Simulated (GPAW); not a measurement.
Runs of GPAW 26.7.0 on InGaN2. The structure is trigonal, space group P3m1 (No. 156). Conventional cell: a = 3.399 Å, b = 3.399 Å, c = 5.552 Å, α = 90.00°, β = 90.00°, γ = 120.00°. In (site symmetry 3m) has 4 N at 2.13 to 2.20 Å as nearest neighbours. Around Ga (site symmetry 3m) lie 4 N at 1.94 to 2.05 Å. Around N (site symmetry 3m) lie 3 Ga at 2.05 Å and 1 In at 2.20 Å. Around N (site symmetry 3m) lie 1 Ga at 1.94 Å and 3 In at 2.13 Å. The cell comes from a database or a generator and needn't be the stable form of this composition.

```csv
cell,target pressure,gap on the mesh (eV),pressure (GPa),largest force (eV/Å)
relaxed to 5 GPa,5 GPa,(a),5.0,0.01
relaxed to 30 GPa,30 GPa,0.73,30.0,0.01
relaxed,-,(b),0.0,0.01
relaxed to 2 GPa,2 GPa,0.33,2.0,-
relaxed to 10 GPa,10 GPa,0.48,9.9,0.01
relaxed to 20 GPa,20 GPa,0.62,20.0,0.01
```

Alike in all rows: task relaxation of cell and atoms; level PBEsol; potentials or basis PAW data sets generated in the run's folder for this functional, pw; no spin polarisation; k mesh 6 × 6 × 3; cutoff (eV) 800; smearing fermi-dirac 0.05 eV.

Task: Estimate the missing entries.

Result: (a) 0.39; (b) 0.29.

Caveats: the real-space grid changes only in steps as the cell moves; spin-orbit coupling is left out, which moves the levels of the heavy elements.

A k mesh can miss the band edges, and the runs leave out spin-orbit coupling on Ga, In.

Timing: 6 timed runs behind this (PBEsol cell relaxation; inputs of 4 atoms) took 2.1 to 3.7 min of wall time each (median 2.9 min), on one thread of Intel Xeon Platinum 8488C (Sapphire Rapids). The hosts were shared with other jobs.
